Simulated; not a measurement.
Set up this calculation, as the native input.

```yaml
Task: single point
Functional: PBE
Potentials_or_basis: built-in PAW
Cutoff: "420 eV (not typed: the program's choice for these potentials)"
k_mesh: 6 × 6 × 3
Occupations: fermi-dirac, width 0.05 eV
Spin: no spin polarisation
```

GaP:

```
Ga P
1.0
     3.84172    0.00000    0.00000
    -1.92086    3.32703    0.00000
     0.00000    0.00000    6.33293
Ga P
2 2
Direct
  0.33333 0.66667 0.00005
  0.66667 0.33333 0.50005
  0.33333 0.66667 0.37395
  0.66667 0.33333 0.87395
```

Measurements of this composition are mostly on another form, of space group No. 216.

One way to write it, as run:

input.yaml

```yaml
crystal:
  lattice:
    - [3.8417188846, 0.0, 0.0]
    - [-1.9208594423, 3.3270261483, 0.0]
    - [0.0, 0.0, 6.33293273]
  atoms:
    - { symbol: Ga, position: [0.3333333333, 0.6666666667, 5.449e-05] }
    - { symbol: Ga, position: [0.6666666667, 0.3333333333, 0.50005449] }
    - { symbol: P, position: [0.3333333333, 0.6666666667, 0.37394551] }
    - { symbol: P, position: [0.6666666667, 0.3333333333, 0.87394551] }
hamiltonian:
  xc: pbe
  pseudopotentials: { kind: paw }
kpoints:
  mp_grid: { grid: [6, 6, 3] }
scf:
  occupations: { method: fermi_dirac, width: 0.05 }
output:
  forces: true
  stress: true
  eigenvalues: true
```

Potentials or basis: built-in PAW.

Run with:

```sh
$ dft run input.yaml --threads 2 --pin off --max-ram 5120MiB --backend cpu --events-out ev --progress --plain --runs-dir out
```

Results of the run:

* Pressure: 2.5 GPa
* Largest force: 0.006 eV/Å
* Band gap on the k mesh: 1.37 eV, direct

Caveat: odd divisions of the mesh miss points on the zone boundary, where band edges often lie, so the gap on the mesh can be too wide.

Run time: 1.4 s on 2 threads of Arm Neoverse V1, with other jobs on the host, peak memory 0.3 GiB.
